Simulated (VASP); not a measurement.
Wanted: the native input for a VASP 6.6.1 run.

```
Task                   : band structure
Functional             : MS2
Potentials or basis    : VASP PAW PBE potentials, release 64 (Hg, S)
Cutoff                 : 520 eV
k mesh                 : 8 × 8 × 8
Occupations            : fermi-dirac, width 0.05 eV
Spin                   : no spin polarisation
Further INCAR settings : ALGO = Normal; EDIFF = 1e-06; NBANDS = 16
```

The structure of HgS lies in POSCAR:

```
HgS
1.0
    0.0000000000      2.9258500000      2.9258500000
    2.9258500000      0.0000000000      2.9258500000
    2.9258500000      2.9258500000      0.0000000000
Hg S
1 1
Direct
    0.0000000000      0.0000000000      0.0000000000
    0.7500000000      0.7500000000      0.7500000000
```

Measurements of this composition are mostly on another form, of space group No. 152.

One way to write it, as run:

INCAR

```
SYSTEM = HgS
ALGO = Normal
EDIFF = 1E-6
ENCUT = 520
ISIF = 2
ISMEAR = -1
LASPH = .TRUE.
LCHARG = .FALSE.
LMIXTAU = .TRUE.
LREAL = .FALSE.
LWAVE = .FALSE.
METAGGA = MS2
NBANDS = 16
NELM = 100
PREC = Accurate
SIGMA = 0.05
```

KPOINTS

```
k-points
0
G
  8 8 8
  0 0 0
```

KPOINTS_OPT

```
path GXWKGLUWLK,UX
10
line-mode
reciprocal
 0.0000000000  0.0000000000  0.0000000000  G
 0.5000000000  0.0000000000  0.5000000000  X

 0.5000000000  0.0000000000  0.5000000000  X
 0.5000000000  0.2500000000  0.7500000000  W

 0.5000000000  0.2500000000  0.7500000000  W
 0.3750000000  0.3750000000  0.7500000000  K

 0.3750000000  0.3750000000  0.7500000000  K
 0.0000000000  0.0000000000  0.0000000000  G

 0.0000000000  0.0000000000  0.0000000000  G
 0.5000000000  0.5000000000  0.5000000000  L

 0.5000000000  0.5000000000  0.5000000000  L
 0.6250000000  0.2500000000  0.6250000000  U

 0.6250000000  0.2500000000  0.6250000000  U
 0.5000000000  0.2500000000  0.7500000000  W

 0.5000000000  0.2500000000  0.7500000000  W
 0.5000000000  0.5000000000  0.5000000000  L

 0.5000000000  0.5000000000  0.5000000000  L
 0.3750000000  0.3750000000  0.7500000000  K

 0.6250000000  0.2500000000  0.6250000000  U
 0.5000000000  0.0000000000  0.5000000000  X
```

Potentials or basis: VASP PAW PBE potentials, release 64 (Hg, S).

Command:

```console
$ cat potpaw_PBE.64/Hg/POTCAR potpaw_PBE.64/S/POTCAR > POTCAR
$ mpirun -np 1 vasp_std > vasp.out
```

It gave:

```json
{"Pressure": "2.5 GPa", "Band gap along the path": "none (metal or under the smearing width)"}
```

Caveat: the PAW data sets were made with another functional, which shifts forces and pressure a little; spin-orbit coupling is left out, which moves the levels of the heavy elements.

Wall time 110 s on 1 thread of Intel(R) Xeon(R) Platinum 8488C (Sapphire Rapids), on a shared host, peak memory 0.19 GiB.
